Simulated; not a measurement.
## Sc₂CO: what symmetry allows forces and stress to be

```
CELL_PARAMETERS angstrom
1.63856 0.98677 5.41085
-1.63856 0.98677 5.41085
0.00000 -1.90339 5.39843
ATOMIC_POSITIONS crystal
Sc 0.23955 0.23955 0.23128
Sc 0.71954 0.71954 0.76372
C 0.53610 0.53610 0.48455
O 0.00481 0.00481 0.02045
```

Computed with an electronic-structure code, DFT PBE, scalar-relativistic, plane waves, PAW.

Cutoff 420 eV; k points 14×14×14 on the computed 4-atom cell (Γ-centred); Gaussian smearing, width 0.10 eV; no spin polarisation.

This distorted cell has space group Cm, with 2 operations.

**Question.** Without a calculation: in which directions can each atom feel a force?

**Answer.** A force must be left unchanged by every operation that keeps its atom in place, so it lies in the space that those operations leave fixed. Atoms that the group maps onto each other feel forces of one size.
```
atom site symmetry operations at the site equivalent to atom allowed force (Cartesian)
 Sc1              m                       2                   1  in the plane normal to (1.00, 0.00, 0.00)
 Sc2              m                       2                   2  in the plane normal to (1.00, 0.00, 0.00)
  C3              m                       2                   3  in the plane normal to (1.00, 0.00, 0.00)
  O4              m                       2                   4  in the plane normal to (1.00, 0.00, 0.00)
```

That leaves 8 independent force components of 12, tied by 2 conditions that the forces sum to zero, so 6 remain. A relaxation in this cell that keeps the symmetry moves the atoms in these directions alone.

**Question.** And the stress tensor?

**Answer.** It must be invariant under the point group, which leaves 4 independent components: xz, xy vanish.

**Question.** Do the computed values obey this?

**Answer.** Yes. Forces (eV/Å):
```
Sc1  0.000  0.816  0.766
Sc2  0.000  0.204  3.391
C3   0.000 -0.963 -3.883
O4   0.000 -0.057 -0.275
```

Stress (GPa, compression positive, xx yy zz yz xz xy): 12.69 1.45 -7.11 2.69 0.00 0.00. The program imposes the same operations on density, forces and stress, so this confirms the analysis and is no independent test of the calculation.

The PBE single point behind this (4 atoms in its input) took 61 s on one thread (processor not recorded). The program was a development build.
